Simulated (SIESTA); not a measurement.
# YSb under changes of volume

One of the cells (30.240 Å³/atom); the others are scaled copies at fixed shape and fractional positions:

```
Sb Y
1.0
     0.00000    3.11550    3.11550
     3.11550    0.00000    3.11550
     3.11550    3.11550    0.00000
Sb Y
1 1
Direct
  0.00000 0.00000 0.00000
  0.50000 0.50000 0.50000
```

```yaml
Program: SIESTA 5.4.2
Functional: PBEsol
Potentials_or_basis: PseudoDojo 0.4 standard (PBEsol files)
Basis: DZP (energy shift 0.003 Ry; two zetas on semicore shells)
Grid_cutoff: 800 Ry
Energy_shift: 0.003 Ry
k_mesh: 8 × 8 × 8
Occupations: fermi-dirac, width 0.05 eV
Spin: no spin polarisation
```

| volume (Å³/atom) | energy over the lowest point (meV/atom) | pressure (GPa) |
| --- | --- | --- |
| 27.868 | ? | ? |
| 28.461 | 0.00 | 0.5 |
| 29.054 | 0.88 | -0.9 |
| 30.240 | 16.18 | -3.2 |
| 30.833 | 29.83 | -4.2 |
| 31.426 | 46.91 | -5.1 |

Task: What does the run at 27.868 Å³/atom give?

Result: Energy over the lowest point 4.60 meV/atom; pressure 2.0 GPa.

Worked out: A Birch-Murnaghan fit of order 3 (a polynomial in V^(-2/3)) to the other rows has its minimum at 28.65 Å³/atom with B0 = V·E''(V) = 65 GPa and B' = 3.8. It gives 4.29 meV/atom at 27.868 Å³/atom, against the run's 4.60, and -dE/dV = 1.9 GPa, against 2.0.

Energies are extrapolated to zero smearing.

Caveats: the basis of atomic orbitals isn't converged, which shifts pressures, moduli and gaps.

Timing: 6 timed runs behind this (PBEsol single point; inputs of 2 atoms) took 56 to 69 s of wall time each (median 62 s), on one thread of Intel Xeon Platinum 8488C (Sapphire Rapids). Launch command of the longest: `siesta < YSb.fdf > YSb.out 2>&1`. The hosts were shared, so the times are rough.
